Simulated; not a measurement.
Here is a calculation.

input.yaml

```yaml
crystal:
  lattice:
    - [1.3545766024, 0.782065166, 4.2189548006]
    - [-1.3545766024, 0.782065166, 4.2189548006]
    - [0.0, -1.5641303321, 4.2189548006]
  atoms:
    - { symbol: Pd, position: [0.5, 0.5, 0.5] }
    - { symbol: Cu, position: [0.0, 0.0, 0.0] }
hamiltonian:
  xc: r2scan
  pseudopotentials: { kind: paw }
  dispersion: rvv10
kpoints:
  mp_grid: { grid: [11, 11, 11] }
scf:
  occupations: { method: fermi_dirac, width: 0.05 }
output:
  forces: true
  stress: true
  eigenvalues: true
relax:
  f_tol: 0.01
  max_steps: 40
  cell: { stress_tol: 0.05 }
```

Potentials or basis: built-in PAW.

Run with:

```sh
$ dft run input.yaml --threads 2 --pin off --max-ram 5632MiB --backend cpu --events-out ev --progress --plain --runs-dir out
```

**Question.** Estimate the relaxed cell.

**Answer.** a = 4.477 Å, b = 4.477 Å, c = 4.477 Å, α = 34.99°, β = 34.99°, γ = 34.99°.

**Question.** Predict the relaxed volume.

**Answer.** 13.18 Å³/atom.

Final structure:
```
Pd Cu
1.0
     1.34614    0.77720    4.19893
    -1.34614    0.77720    4.19893
     0.00000   -1.55439    4.19893
Pd Cu
1 1
Cartesian
  0.0000 0.0000 6.2984
  0.0000 0.0000 0.0000
```

Caveat: pairwise dispersion overbinds metals, which lowers pressure and volume; the PAW data sets come from PBE, with cores solved anew for the run's functional, which leaves a small shift of forces and pressure.

Run time: the run behind this (2 atoms in its input) took 39 s on 2 threads of Arm Neoverse V1, with a peak memory of 0.52 GiB. The host was shared, so the time is rough. The program was a development build.
